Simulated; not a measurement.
Deforming LaHg$_{2}$

```
La Hg
1.0
     4.95800    0.00000    0.00000
    -2.47900    4.29375    0.00000
     0.00000    0.00000    3.64000
La Hg
1 2
Direct
  0.00000 0.00000 0.00000
  0.33333 0.66667 0.50000
  0.66667 0.33333 0.50000
```

Atom numbers follow the list: La1, Hg2, Hg3.

Conventional cell: a = 4.958 Å, b = 4.958 Å, c = 3.640 Å, α = 90.00°, β = 90.00°, γ = 120.00°. Around La (atom 1) lie 12 Hg at 3.39 Å and 2 La at 3.64 Å. Hg (atom 2) is surrounded by 3 Hg at 2.86 Å.

The geometry is COD entry 1523851, unchecked; take it as a test cell.

No spin–orbit coupling, which matters for the heavy atoms here.

Method: DFT, LDA, all-electron LAPW, scalar-relativistic.

Settings: a Γ-centred 8×8×9 k mesh, Fermi–Dirac smearing of 0.08 eV, basis error target 1 meV/atom, no spin polarisation.

The unchanged cell is at -3.00 GPa.

In a metal, stresses and small energies carry noise from the k mesh.

x, y and z are the Cartesian axes of the cell as listed; fractional coordinates follow a strain, and an engineering shear is twice the off-diagonal strain component.

Q: With this change (equal xy, yz and zx engineering shear strains of -2 %), what becomes of the energy and stress and forces?

A: Energy change +2 meV/atom; stress change (xx, yy, zz, yz, xz, xy) 0.10, 0.06, 0.07, 0.41, 0.42, 0.78 GPa, compression positive; change of the force on Hg2 (0.042, 0.002, -0.006) eV/Å.

Q: With this change (equal xy, yz and zx engineering shear strains of -1 %), what becomes of the energy and stress and forces?

A: Energy change under 1 meV/atom; stress change (xx, yy, zz, yz, xz, xy) 0.03, 0.02, 0.02, 0.21, 0.21, 0.39 GPa, compression positive; change of the force on Hg2 (0.022, 0.001, -0.001) eV/Å.

With equal xy, yz and zx engineering shear strains of +1 %: energy change under 1 meV/atom; stress change (xx, yy, zz, yz, xz, xy) 0.02, 0.02, 0.02, -0.21, -0.21, -0.39 GPa, compression positive; change of the force on Hg3 (0.025, -0.001, 0.001) eV/Å.

Q: With this change (equal xy, yz and zx engineering shear strains of +2 %), what becomes of the energy and stress and forces?

A: Energy change +2 meV/atom; stress change (xx, yy, zz, yz, xz, xy) 0.10, 0.07, 0.07, -0.42, -0.42, -0.78 GPa, compression positive; change of the force on Hg3 (0.052, -0.003, 0.005) eV/Å.

Cost: 5 timed runs behind this (inputs of 3 atoms) took 3 to 6.1 min of wall time each (median 4.3 min), on one thread of Arm Neoverse V1 or Intel Xeon Platinum 8488C (Sapphire Rapids). Launch command: `dft run input.yaml --threads 1 --pin off --max-ram 4096MiB --backend cpu --events-out ev --progress --plain --runs-dir out`. The hosts were shared, so the times are rough. The program was a development build.
